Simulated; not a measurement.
## MoPt: the effect of functional

The system is MoPt.

```
Pt Mo
1.0
     2.76388    0.00000    0.00000
    -1.38194    2.39359    0.00000
     0.00000    0.00000    4.43467
Pt Mo
1 1
Cartesian
  0.0000 1.5957 2.2173
  1.3819 0.7979 0.0000
```

The cell comes from a database or a generator and needn't be the stable form of this composition.

The cell isn't the ideal one: volume scaled by 0.94.

Alike in all runs:

```yaml
Program: an electronic-structure code
Task: single point
Potentials_or_basis: built-in PAW
k_mesh: 11 × 11 × 6
Occupations: fermi-dirac, width 0.05 eV
Spin: no spin polarisation
```

| functional | cutoff | pressure (GPa) |
| --- | --- | --- |
| LDA | 420 eV (not typed: the program's choice for these potentials) | ? |
| PBEsol | 420 eV (not typed: the program's choice for these potentials) | 6.6 |
| r2SCAN | 500 eV (not typed: the program's choice for these potentials) | 11.7 |

Q: What does the run with functional LDA give?

A: Pressure 1.2 GPa.

Caveats: the PAW data sets come from PBE, with cores solved anew for the run's functional, which leaves a small shift of forces and pressure.

Wall times with 2 atoms in the input: PBEsol single point, 2.3 s; LDA single point, 2.5 s; r2SCAN single point, 7 s. They ran on 2 threads of Intel Xeon at 2.7 GHz. The times give a sense of scale, and aren't a controlled comparison. The hosts were shared with other jobs. The program was a development build.
